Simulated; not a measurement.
## BaHg under pressure: fit and missing row

BaHg, Pm-3m, a = 4.205 Å. The structure is a Materials Project entry; whether it is the stable form wasn't checked. The program: PBE, PAW, 420 eV, Γ-centred 10×10×10 mesh on 2 atoms, Gaussian smearing 0.10 eV; no spin polarisation. Cell and atoms are relaxed at each pressure, and no other structure is tried, so the rows at high pressure may lie past a change of phase.

```tsv
V (Å³/atom)	P (GPa)
20.116	59.96
?	30.07
27.202	14.95
30.065	7.98
33.453	3.07
37.168	0.00
46.118	-3.00
```

Take V0 = 37.168 Å³/atom, fit the third-order Birch–Murnaghan form to the other rows, and predict the missing volume.

With the Eulerian strain f = ½[(V0/V)^(2/3) − 1] and y = P/[3f(1 + 2f)^(5/2)], the form is the line y = B0 + 1.5 B0 (B0′ − 4) f. Rows (f, y): 0.25287, 28.41; 0.11567, 25.61; 0.07594, 24.60; 0.03636, 23.61; -0.06699, 21.39. Means f = 0.08277, y = 24.724; Σ(Δf)² = 0.05465, ΣΔfΔy = 1.208; the slope is their ratio. y = 22.89 + 22.11 f GPa, so B0 = 22.9 GPa and B0′ = 4 + 2 × (22.11)/(3 × 22.89) = 4.64. P = 30.07 GPa is met at f = 0.17605 (y = 26.782), so V = V0 (1 + 2f)^(−3/2) = 23.640 Å³/atom. The run gave 23.682 Å³/atom, so the fit is 0.042 Å³/atom too low, 0.16 % of the span of the series, against an rms of 0.018 Å³/atom on the fitted rows. A fourth-order term fitted to the same rows gives P = 29.85 GPa at this row's volume (the line 29.83, the run 30.07), no gain.

The mesh isn't the same in all rows (10×10×10, 12×12×12). Spin–orbit coupling is left out, which can shift energies with elements as heavy as these.

Time and hardware: 7 of the runs behind this (inputs of 2 atoms) took 20 to 38 s of wall time each (median 23 s), on one thread (processor not recorded). Of these: PBE cell relaxation, 22 s. The program was a development build.
